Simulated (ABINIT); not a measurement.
YN:

```
CELL_PARAMETERS angstrom
0.00000 2.64799 2.64799
2.64799 0.00000 2.64799
2.64799 2.64799 0.00000
ATOMIC_POSITIONS crystal
Y 0.00000 0.00000 0.00000
N 0.25000 0.25000 0.25000
```

The cell comes from a database or a generator and needn't be the stable form of this composition.

Base run:

| Property | Result |
| --- | --- |
| Program | ABINIT 10.8.3 (patched build) |
| Functional | PBE |
| Potentials or basis | JTH PAW PBE v2.0 |
| Cutoff | 707 eV |
| k mesh | 9 × 9 × 9 |
| Occupations | fermi-dirac, width 0.05 eV |
| Spin | no spin polarisation |

Its results: band gap on the k mesh 2.10 eV, indirect (least direct gap 2.32 eV); pressure -1.1 GPa.

Task: The run is repeated on the same cell with these changes: functional from PBE to PBEsol. What comes out?

Result: Band gap on the k mesh 2.00 eV, indirect (least direct gap 2.25 eV); pressure -4.5 GPa.

PBEsol binds more tightly than PBE, so the same cell stands under less pressure.

Caveats: an odd mesh through Γ misses points on the zone boundary, where band edges often lie (some runs); the PAW data sets were made with another functional, which shifts forces and pressure a little (some runs).

Wall times with 2 atoms in the input: PBE single point, 13 s; PBEsol band structure, 34 s. They ran on one thread of AMD EPYC 9R45 (Zen 5). Launch command: `abinit run.abi > log 2>&1`. Each time covers all that its run computed. The hosts were shared with other jobs.
